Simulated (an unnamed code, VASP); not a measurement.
AlPt in VASP and in the unnamed code

INCAR

```
SYSTEM = AlPt
PREC = Accurate
ENCUT = 520
EDIFF = 1E-6
ISMEAR = -1
SIGMA = 0.05
LREAL = .False.
LASPH = .True.
NELM = 60
ALGO = Fast
ISIF = 2
LWAVE = .False.
LCHARG = .False.
LMAXMIX = 4
LDAU = .True.
LDAUTYPE = 2
LDAUL = 2 -1
LDAUU = 4 0
LDAUJ = 0 0
LDAUPRINT = 1
GGA = PS
NBANDS = 36
```

File KPOINTS:

```
Automatic mesh
0
Gamma
  5 5 5
  0 0 0
```

File POSCAR:

```
AlPt
1.0
    4.8789320700      0.0000000000      0.0000000000
    0.0000000000      4.8789320700      0.0000000000
    0.0000000000      0.0000000000      4.8789320700
Pt Al
4 4
Direct
    0.8449369400      0.6550630600      0.3449369400
    0.6550630600      0.3449369400      0.8449369400
    0.3449369400      0.8449369400      0.6550630600
    0.1550630600      0.1550630600      0.1550630600
    0.1559679000      0.3440321000      0.6559679000
    0.3440321000      0.6559679000      0.1559679000
    0.6559679000      0.1559679000      0.3440321000
    0.8440321000      0.8440321000      0.8440321000
```

Contents of input.yaml:

```yaml
crystal:
  lattice:
    - [4.87893207, 0.0, 0.0]
    - [0.0, 4.87893207, 0.0]
    - [0.0, 0.0, 4.87893207]
  atoms:
    - { symbol: Pt, position: [0.84493694, 0.65506306, 0.34493694] }
    - { symbol: Pt, position: [0.65506306, 0.34493694, 0.84493694] }
    - { symbol: Pt, position: [0.34493694, 0.84493694, 0.65506306] }
    - { symbol: Pt, position: [0.15506306, 0.15506306, 0.15506306] }
    - { symbol: Al, position: [0.1559679, 0.3440321, 0.6559679] }
    - { symbol: Al, position: [0.3440321, 0.6559679, 0.1559679] }
    - { symbol: Al, position: [0.6559679, 0.1559679, 0.3440321] }
    - { symbol: Al, position: [0.8440321, 0.8440321, 0.8440321] }
hamiltonian:
  xc: pbesol
  pseudopotentials: { kind: paw }
  hubbard: { sites: [{ species: Pt, l: d, u_eff: 4.0 }] }
kpoints:
  mp_grid: { grid: [5, 5, 5] }
scf:
  occupations: { method: fermi_dirac, width: 0.05 }
output:
  forces: true
  stress: true
  eigenvalues: true
  write_density: true
  write_potential: true
  elf: true
  volumetric_format: npy
```

The cell is a database's computed one.

Alike in both runs: task single point; functional PBEsol; k mesh 5 × 5 × 5; occupations fermi-dirac, width 0.05 eV; no spin polarisation; Hubbard terms Pt d U = 4 eV.

```csv
,VASP,unnamed code
version,VASP 6.6.1,unnamed code
potentials or method,"VASP PAW PBE potentials, release 64 (Pt, Al)",unnamed-code PAW
plane-wave cutoff (eV),520,420
valence electrons in the cell,52,84
```

|  | VASP | unnamed code | unnamed code less VASP |
| --- | --- | --- | --- |
| gap on the k mesh at the Fermi level (eV) | none | none | - |
| pressure (GPa) | -7.3 | -0.8 | +6.52 |
| rms of the force components (eV/Å) | 0.035 | 0.010 | -0.0242 |

The programs project onto different local orbitals, so the same U acts differently. Atom by atom the forces differ by 0.026 eV/Å (rms over components). A gap of «none» marks a metal or a gap that the smearing closes. The two sets of potentials don't hold the same shells in valence.

Caveats: U without spin polarisation on a metal has little footing; the U is typed as a test and isn't derived for this compound; the PAW data sets were made with another functional, which shifts forces and pressure a little (VASP); the PAW data sets come from PBE, with cores solved anew for the run's functional, which leaves a small shift of forces and pressure (unnamed code). The runs have no spin-orbit coupling, so splittings on Pt are missing.

Time and hardware:

- unnamed code: 3.1 s of wall time on 4 threads of an Arm Neoverse V2, started by `dft run input.yaml --threads 4 --pin off --max-ram 11264MiB --backend cpu --events-out ev --progress --plain --runs-dir out`.

Each run was timed once on a shared host, so it is rough. A time includes anything else that the run computed. The unnamed code was a development build. These times show the scale of the cost.
